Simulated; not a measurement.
In₂Bi: what symmetry allows forces and stress to be

```yaml
crystal:
  lattice:
    - [5.41529, 0.00515, 0.00000]
    - [-2.70318, 4.80532, 0.00000]
    - [0.00000, 0.00000, 3.27866]
  atoms:
    - { symbol: In, position: [0.01141, 0.00969, 0.50000] }
    - { symbol: In, position: [0.30855, 0.66415, 0.00000] }
    - { symbol: Bi, position: [0.68004, 0.32615, 0.50000] }
```

Level of theory: DFT PBE, scalar-relativistic, plane waves, PAW.

Plane waves to 420 eV, a k mesh through Γ of 8×8×12 on the computed 3-atom cell and Gaussian smearing (0.10 eV); no spin polarisation.

This distorted cell has space group Pm, with 2 operations.

Without a calculation: in which directions can each atom feel a force?

A force must be left unchanged by every operation that keeps its atom in place, so it lies in the space that those operations leave fixed. Atoms that the group maps onto each other feel forces of one size.
```csv
atom,site symmetry,operations at the site,equivalent to atom,allowed force (Cartesian)
In1,m,2,1,"in the plane normal to (0.00, 0.00, 1.00)"
In2,m,2,2,"in the plane normal to (0.00, 0.00, 1.00)"
Bi3,m,2,3,"in the plane normal to (0.00, 0.00, 1.00)"
```

That leaves 6 independent force components of 9, tied by 2 conditions that the forces sum to zero, so 4 remain. A relaxation in this cell that keeps the symmetry moves the atoms in these directions alone.

And the stress tensor?

It must be invariant under the point group, which leaves 4 independent components: yz, xz vanish.

Do the computed values obey this?

Yes. Forces (eV/Å):
```
In1  0.111 -0.277  0.000
In2  0.234  0.081  0.000
Bi3 -0.346  0.196  0.000
```

Stress (GPa, compression positive, xx yy zz yz xz xy): 2.90 2.28 2.06 0.00 0.00 0.35. The program imposes the same operations on density, forces and stress, so this confirms the analysis and is no independent test of the calculation.

Spin–orbit coupling is left out, which can shift energies with elements as heavy as these.

The PBE single point behind this (3 atoms in its input) took 97 s of wall time on one thread (processor not recorded). The program was a development build.
